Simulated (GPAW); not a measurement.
Crystal: MoS2.

```
Mo S
1.0
     3.22746    0.00000    0.00000
    -1.61373    2.79507    0.00000
     0.00000    0.00000    6.31247
Mo S
1 2
Cartesian
  0.0000 0.0000 3.1562
  1.6137 0.9317 4.7008
  0.0000 1.8634 1.6117
```

Measurements of this composition are mostly on another form, of space group No. 194.

| Property | Result |
| --- | --- |
| Program | GPAW 26.7.0 |
| Task | relaxation of cell and atoms |
| Functional | PBEsol |
| Potentials or basis | PAW data sets generated in the run's folder for this functional |
| Cutoff | 600 eV |
| Basis | pw |
| k mesh | 7 × 7 × 3 |
| Occupations | fermi-dirac, width 0.05 eV |
| Spin | no spin polarisation |

At the start: pressure -3.3 GPa; volume 18.98 Å³/atom.

Problem. Where does the relaxation end?

Solution. Over 14 steps the energy falls by 15.0 meV/atom and the volume is 17.39 Å³/atom (-8.4 %); space group P-3m1 (No. 164, to 0.05 Å).

Step by step:
| step | energy change (eV) | largest force (eV/Å) | pressure (GPa) | volume (Å³) |
| --- | --- | --- | --- | --- |
| 1 | 0.0000 | 0.0015 | -3.31 | 56.94 |
| 2 | -0.0072 | 0.0723 | -2.61 | 56.63 |
| 3 | -0.0267 | 0.3566 | 0.65 | 55.03 |
| 4 | -0.0313 | 0.3208 | 0.86 | 54.70 |
| 5 | -0.0390 | 0.0829 | 0.26 | 54.08 |
| 6 | -0.0393 | 0.0295 | -0.06 | 54.08 |
| 7 | -0.0394 | 0.0122 | -0.18 | 54.08 |
| 8 | -0.0397 | 0.0184 | -0.40 | 54.06 |
| 9 | -0.0403 | 0.0598 | -0.69 | 53.93 |
| 10 | -0.0416 | 0.1132 | -1.04 | 53.54 |
| 11 | -0.0434 | 0.1423 | -1.13 | 52.79 |
| 12 | -0.0445 | 0.1008 | -0.72 | 52.25 |
| 13 | -0.0451 | 0.0229 | -0.16 | 52.12 |
| 14 | -0.0451 | 0.0004 | 0.00 | 52.16 |

Final structure:
```
CELL_PARAMETERS angstrom
3.15464 0.00000 0.00000
-1.57732 2.73200 0.00000
0.00000 0.00000 6.05187
ATOMIC_POSITIONS crystal
Mo 0.00000 0.00000 0.50000
S 0.66667 0.33333 0.76044
S 0.33333 0.66667 0.23956
```

Caveat: the real-space grid changes only in steps as the cell moves; this functional lacks dispersion, which binds the layers, so the pressure and a relaxed spacing across them are unreliable.

The PBEsol cell relaxation behind this (3 atoms in its input) needed 4.2 min on one thread of Arm Neoverse V1. The host was shared, so the time is rough.
